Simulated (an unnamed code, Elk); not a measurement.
## unnamed-code LAPW against Elk on Y

```xyz
1
Lattice="0.0000 2.5520 2.5520 2.5520 0.0000 2.5520 2.5520 2.5520 0.0000" Properties=species:S:1:pos:R:3 pbc="T T T"
Y     0.0000    0.0000    0.0000
```

The cell is the one relaxed in the Materials Project (mp-9), not relaxed further here; entries there can be hypothetical.

Spin polarisation is left out, and whether a magnetic state lies lower isn't shown here.

Methods: DFT, PBE, all-electron LAPW, scalar-relativistic (unnamed code); DFT, PBE, all-electron APW+lo, Dirac cores, scalar-relativistic bands (Elk 11.2.3 with local patches).

For LAPW: a Γ-centred 12×12×12 k mesh, Fermi–Dirac smearing of 0.03 eV, basis error target 0.25 meV/atom, no spin polarisation. Elk uses a Γ-centred 10×10×10 k mesh, Fermi–Dirac smearing of 0.0544 eV, R·Kmax = 8 on the mean sphere radius, lmax = 10.

Levels are in eV from the Fermi level of each run, named by the unnamed code's filling and matched by band index.

| quantity | unnamed code | Elk | difference |
| --- | --- | --- | --- |
| third level below zero at X (0.500, 0.000, 0.500) | -22.608 | -22.596 | +0.012 |
| highest filled level at X (0.500, 0.000, 0.500) | -0.827 | -0.824 | +0.003 |
| lowest empty level at X (0.500, 0.000, 0.500) | 1.985 | 1.992 | +0.007 |
| third level below zero at Γ (0.000, 0.000, 0.000) | -22.419 | -22.406 | +0.013 |
| highest filled level at Γ (0.000, 0.000, 0.000) | -4.682 | -4.679 | +0.003 |
| lowest empty level at Γ (0.000, 0.000, 0.000) | 1.769 | 1.777 | +0.008 |
| third level below zero at U (0.625, 0.250, 0.625) | -22.568 | -22.556 | +0.012 |
| highest filled level at U (0.625, 0.250, 0.625) | -0.469 | -0.464 | +0.005 |
| lowest empty level at U (0.625, 0.250, 0.625) | 0.996 | 1.003 | +0.007 |

Task: How closely do the listed levels (all under 8 eV) agree, and where least?

Result: On average within 8 meV; the largest difference is 13 meV, for the third level below zero at Γ (0.000, 0.000, 0.000). Mesh, smearing or basis can differ between the runs, so the differences give a measure of numerical error and don't rank the programs.

Wall times: unnamed code, 4.7 s, on one thread (processor not recorded). The unnamed code was a development build.
